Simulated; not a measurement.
Runs of the program on SnSeS. Symmetry: P3m1, No. 156, trigonal system. Conventional cell: a = 3.760 Å, b = 3.760 Å, c = 6.364 Å, α = 90.00°, β = 90.00°, γ = 120.00°. Sn (site symmetry 3m) is surrounded by 3 S at 2.61 Å and 3 Se at 2.69 Å. Se (site symmetry 3m) has 3 Sn at 2.69 Å as nearest neighbours. S (site symmetry 3m) is surrounded by 3 Sn at 2.61 Å. The cell comes from a database or a generator and needn't be the stable form of this composition.

```csv
task,level,cutoff (eV),basis error allowed,gap on the mesh (eV),pressure (GPa),V0 of scaled cells (Å³/atom),B0 (GPa),largest force (eV/Å)
band structure,LDA,237,0.002 eV/atom,0.85,-2.3,-,-,(a)
equation of state,PBEsol,-,0.002 eV/atom,-,-,(c),68,-
equation of state,LDA,-,0.002 eV/atom,-,-,(b),73,-
equation of state,PBEsol,-,0.001 eV/atom,-,-,25.69,68,-
single point,PBEsol,257,0.001 eV/atom,0.93,-0.7,-,-,0.05
```

Alike in all rows: potentials or basis all-electron LAPW, scalar-relativistic; no spin polarisation; cell as given; k mesh 8 × 8 × 4; smearing fermi-dirac 0.05 eV.

**Question.** Fill in the values left out.

**Answer.** (a) 0.08; (b) 25.10; (c) 25.70.

Caveats: the cell was scaled at fixed shape and fractional positions, which overstates the stiffness of a crystal with free parameters, most of all of layers and chains (some runs); this functional lacks dispersion, which binds the layers, so the pressure and a relaxed spacing across them are unreliable (some runs); spin-orbit coupling is left out, which moves the levels of the heavy elements (some runs).

A k mesh can miss the band edges, and the runs leave out spin-orbit coupling on Se, Sn.

Not every run made on this cell is shown here.

Wall time of the runs with 3 atoms in the input: PBEsol single point, 22 s; LDA band structure, 25 s; LDA equation of state, 2 min; PBEsol equation of state (2 runs), 2.1 to 2.5 min each. They ran on 2 threads of Arm Neoverse V1 or Arm Neoverse V2. The times give a sense of scale, and aren't a controlled comparison. The hosts were shared, and the program was a development build.
